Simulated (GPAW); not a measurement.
# BaC2 (I4/mmm) in GPAW: G0W0 quasiparticle levels with LDA

Aim: the G0W0 quasiparticle levels of BaC2 with LDA.

All numbers are computed with GPAW 26.7.0; they aren't measurements. Logs are shortened: lines on timing, memory, paths and dates and some standing lists are left out, and cuts for length are marked. The log counts tension as positive stress, the text compression.

## (1) Starting point

The structure is tetragonal, space group I4/mmm (No. 139). Conventional cell: a = 4.407 Å, b = 4.407 Å, c = 7.269 Å, α = 90.00°, β = 90.00°, γ = 90.00°. Ba (site symmetry 4/mmm) is surrounded by 10 C at 3.00 to 3.18 Å. C (site symmetry 4mm) is surrounded by 1 C at 1.26 Å.

The cell comes from a database or a generator and needn't be the stable form of this composition.

## (2) G0W0 quasiparticle levels, LDA

run.py

```python
import json
import numpy as np
from ase import Atoms
from ase.dft.bandgap import bandgap
from ase.io import write
from gpaw import GPAW, PW
from gpaw.response.g0w0 import G0W0

atoms = Atoms(['Ba', 'C', 'C'],
              cell=[[-2.203521, 2.203521, 3.634493],
                    [2.203521, -2.203521, 3.634493],
                    [2.203521, 2.203521, -3.634493]],
              scaled_positions=[[0.0, 0.0, 0.0],
                                [0.412992, 0.412992, 0.0],
                                [0.587008, 0.587008, 0.0]],
              pbc=True)

calc = GPAW(mode=PW(600),
            xc='LDA',
            kpts={'size': (2, 2, 2), 'gamma': True},
            occupations={'name': 'fermi-dirac', 'width': 0.001},
            nbands=19,
            convergence={'density': 1e-06},
            symmetry={'point_group': False},
            maxiter=150,
            txt='gpaw.txt')
atoms.calc = calc
energy = atoms.get_potential_energy()
calc.write('gs.gpw')
write('result.traj', atoms)
print(f'Energy: {energy:.6f} eV')
print('Fermi level:', round(calc.get_fermi_level(), 4), 'eV')
print(f'Gap: {bandgap(calc)[0]:.4f} eV, direct: {bandgap(calc, direct=True)[0]:.4f} eV')

calc.diagonalize_full_hamiltonian(nbands=164)
calc.write('full.gpw', mode='all')

ibz = calc.get_ibz_k_points()
gap, vbm, cbm = bandgap(calc, output=None)
gap, direct, _ = bandgap(calc, direct=True, output=None)
gamma = int(np.abs(ibz).sum(1).argmin())
kpts = sorted({gamma, vbm[1], cbm[1], direct[1]})
gw = G0W0(calc='full.gpw',
          filename='gw',
          ecut=100,
          ecut_extrapolation=True,
          relbands=(-2, 2),
          kpts=kpts,
          integrate_gamma='WS',
          ppa=True)
gw.calculate()
results = {mode: {key: np.asarray(r[key]).tolist() for key in ['f', 'eps', 'vxc', 'exx', 'sigma', 'Z', 'qp', 'sigma_eskn']}
           for mode, r in gw.all_results.items()}
json.dump({'kpts': ibz[kpts].tolist(), 'results': results}, open('gw.json', 'w'))
for mode, r in results.items():
    f, qp = np.array(r['f']), np.array(r['qp'])
    print(mode, 'quasiparticle energies (eV):')
    print(qp.round(3))
    print(mode, 'gap:', round(qp[f < 0.5].min() - qp[f > 0.5].max(), 4), 'eV')
```

Potentials or basis: the program's PAW data sets (release 1.2.1) made for this functional, pw.

Started as:

```console
$ OMP_NUM_THREADS=1 python run.py
```

gpaw.txt:

```text
__  _  _
 | _ |_)|_||  |
 |__||  | ||/\| - 26.7.0

Input parameters:
  mode=PW(ecut=600.0),
  convergence={'density': 1e-06},
  kpts=MonkhorstPack(size=(2, 2, 2), gamma=True),
  maxiter=150,
  nbands=19,
  occupations=Occupations(name='fermi-dirac', width=0.001),
  symmetry=Symmetry(point_group=False),
  xc=XC(name='LDA')

Diagonalizing LCAO Hamiltonian
Converting LCAO to pw mode

       C

       C

       Ba

Atoms  # Å, Bohr magnetons
|   | symbol |         x |         y |        z |    initial magnetic moments |
|---|--------|-----------|-----------|----------|-----------------------------|
| 0 |     Ba |  0.000000 |  0.000000 | 0.000000 | ( 0.0000,  0.0000,  0.0000) |
| 1 |      C | -0.000000 |  0.000000 | 3.002033 | ( 0.0000,  0.0000,  0.0000) |
| 2 |      C |  0.000000 | -0.000000 | 4.266953 | ( 0.0000,  0.0000,  0.0000) |

Unit cell  # Å
| periodic |         x |         y |         z |  lengths |     angles |
|----------|-----------|-----------|-----------|----------|------------|
|      yes | -2.203521 |  2.203521 |  3.634493 | 4.787541 | 125.192029 |
|      yes |  2.203521 | -2.203521 |  3.634493 | 4.787541 | 125.192029 |
|      yes |  2.203521 |  2.203521 | -3.634493 | 4.787541 |  81.220209 |

Number of symmetries: 1
Symmetry operations  # r_c * U_cc + t_c -> r_c
|   | kind |            matrix            |
|---|------|------------------------------|
| 0 |  E   |  1, 0, 0,  0, 1, 0,  0, 0, 1 |

BZ-sampling:
  Number of BZ points: 8
  Number of IBZ points: 8

  Monkhorst-Pack size: [2, 2, 2]
  Monkhorst-Pack shift: [0.25, 0.25, 0.25]

K-points  # in reciprocal-cell coordinates
|   |                                coordinates |     weight |
|---|--------------------------------------------|------------|
| 0 | (  0.00000000,   0.00000000,   0.00000000) | 0.12500000 |
| 1 | (  0.00000000,   0.00000000,   0.50000000) | 0.12500000 |
| 2 | (  0.00000000,   0.50000000,   0.00000000) | 0.12500000 |
| 3 | (  0.00000000,   0.50000000,   0.50000000) | 0.12500000 |
| 4 | (  0.50000000,   0.00000000,   0.00000000) | 0.12500000 |
| 5 | (  0.50000000,   0.00000000,   0.50000000) | 0.12500000 |
| 6 | (  0.50000000,   0.50000000,   0.00000000) | 0.12500000 |
| 7 | (  0.50000000,   0.50000000,   0.50000000) | 0.12500000 |

Plane wave coefficients: 2375
Cutoff: 600.0 eV

Spin-components: 1 (collinear spins)
Bands:           19
Projectors:      16
Spin-degeneracy: 2
Datatype:        complex128

Parallelization:
  kpt:    1
  domain: 1
  band:   1

Density:
  Valence electrons: 18.0
  Components: 1
  Grid points: [28 28 28]
  Charge: 0.0  # |e|

Potential:
  Grid points: [28 28 28]

species:
  Ba:
    name:    Barium
    Z:       56.0
    valence: 10
    core:    46
    charge:  0.0  # [|e|]
    compensation charges:
      type: gauss
      rc: 0.37  # [Å]
      lmax: 2
    cutoffs:
      filter: 2.06  # [Å]
      core: 2.33  # [Å]
    projectors
    | kind |    occ | energy [eV] | rcut [Å] |
    |------|--------|-------------|----------|
    |   5s |  2.000 |     -33.774 |    1.164 |
    |   6s |  2.000 |      -3.346 |    1.164 |
    |   5p |  6.000 |     -18.813 |    1.164 |
    |    p |        |       0.000 |    1.164 |
    |    d |        |       0.000 |    1.164 |
    |    d |        |      27.211 |    1.164 |

    Using partial waves for Ba as LCAO basis

  C:
    name:    Carbon
    Z:       6.0
    valence: 4
    core:    2
    charge:  0.0  # [|e|]
    compensation charges:
      type: gauss
      rc: 0.20  # [Å]
      lmax: 2
    cutoffs:
      filter: 1.14  # [Å]
      core: 1.14  # [Å]
    projectors
    | kind |    occ | energy [eV] | rcut [Å] |
    |------|--------|-------------|----------|
    |   2s |  2.000 |     -13.639 |    0.635 |
    |   2p |  2.000 |      -5.414 |    0.635 |
    |    s |        |      13.573 |    0.635 |
    |    p |        |      21.797 |    0.635 |
    |    d |        |       0.000 |    0.635 |

    Using partial waves for C as LCAO basis

Reference energy: -223145.378628  # eV

eigensolver:
  PPCG
  Converge bands: occupied
  niter=2

density mixing:
  MSR1-Mixer
  Pratt-step length: 0.05
  Maximum mixing coefficient: 0.75
  Old densities: 10
  SVD Regularization: 0.005
  Good broyden scale: 1.0
  Trust region scale: 1.0
  Backstep threshold: 4.0
  History deletion threshold: 6.0
  Fourier metric: weight=20.0, sigma=0.015

occupation numbers:
  Fermi-Dirac:
    width: 0.0010  # eV

poisson solver:
  ecut: 4800.0  # eV

xc functional:
  name: None

convergence criteria:
- Maximum integral of absolute [dens]ity change: 1e-06 electrons / valence electron
- Maximum [total energy] change in last 3 cyles: 0.0005 eV / valence electron
- Maximum integral of absolute [eigenst]ate change: 4e-08 eV^2 / valence electron
maximum number of iterations: 150

SCF iterations
|iter     | |      energy | eigst |  dens |
|---------|-|-------------|-------|-------|
|iter:   1| |  -24.702334 | +0.06 |       |
|iter:   2| |  -24.042616 | -2.01 | -0.85 |
|iter:   3| |  -21.661445 | -1.03 | -0.89 |
|iter:   4| |  -21.637302 | -2.62 | -1.52 |
|iter:   5| |  -21.635709 | -3.43 | -1.87 |
|iter:   6| |  -21.635674c| -4.87 | -2.77 |
|iter:   7| |  -21.635663c| -5.55 | -3.17 |
|iter:   8| |  -21.635660c| -6.31 | -3.48 |
|iter:   9| |  -21.635660c| -8.07c| -4.29 |
|iter:  10| |  -21.635660c| -8.30c| -4.90 |
|iter:  11| |  -21.635660c| -9.18c| -5.79 |
|iter:  12| |  -21.635660c|-10.07c| -6.42c|

Converged in 12 steps
Energy contributions relative to reference atoms: (reference = -223145.378628)

Energy contributions:
  Kinetic:          16.286477
  Coulomb:         -16.202356
  Zero:             -0.029125
  External:          0.000000
  Xc:              -21.690656
  Entropy:          -0.000000
  Spinorbit:         0.000000
  ----------------------------
  Free energy:     -21.635660
  Extrapolated:    -21.635660

dipole moment: (-22.051542, -22.051542, -7.496138)  # |e|*Ang

Fermi level: 3.880
Eigenvalues  # (at kpt = [0.000, 0.000, 0.000])
| band index |      eig [eV] | occ [0-2] |
|------------|---------------|-----------|
|          0 |       -22.628 |     2.000 |
|          1 |        -8.385 |     2.000 |
|          2 |        -7.691 |     2.000 |
|          3 |        -7.691 |     2.000 |
|          4 |        -7.607 |     2.000 |
|          5 |         1.094 |     2.000 |
[... 9 lines left out ...]
|         15 |        11.961 |     0.000 |
|         16 |        12.899 |     0.000 |
|        ... |               |           |
|         18 |        17.031 |     0.000 |

Gap: 1.424 eV
Transition (v -> c):
  (s=0, k=4, n=8, [0.50, 0.00, 0.00]) -> (s=0, k=6, n=9, [0.50, 0.50, 0.00])
Direct/indirect transitions are different
Direct gap: 2.138 eV
Transition at: (s=0, k=6, n=8, [0.50, 0.50, 0.00])
# Writing to gs.gpw (mode='')

Matrix size: 2375x2375
# Writing to full.gpw (mode='all')
```

It took 2.9 min on 1 thread of Arm Neoverse V2, shared host; peak memory 0.69 GiB.

The run converged, but some of its settings lie outside the range that counts as converged, so its numbers aren't taken as properties of the crystal.

What came out:

```
Free energy                              : -21.6357 eV
Band gap on the k mesh, mean-field level : 1.42 eV, indirect (least direct gap 2.14 eV)
Quasiparticle gap                        : 3.25 eV
Least direct quasiparticle gap           : 4.18 eV
```

Caveat: the k mesh is coarse (spacing up to 1.01 Å⁻¹), so the values aren't converged; the extrapolation in the response cutoff is poor; the quasiparticle gap is taken among the few k points that were corrected; the k mesh is too small for a converged quasiparticle gap; the long-wavelength limit can be off by a per cent or two; spin-orbit coupling is left out, which moves the levels of the heavy elements.
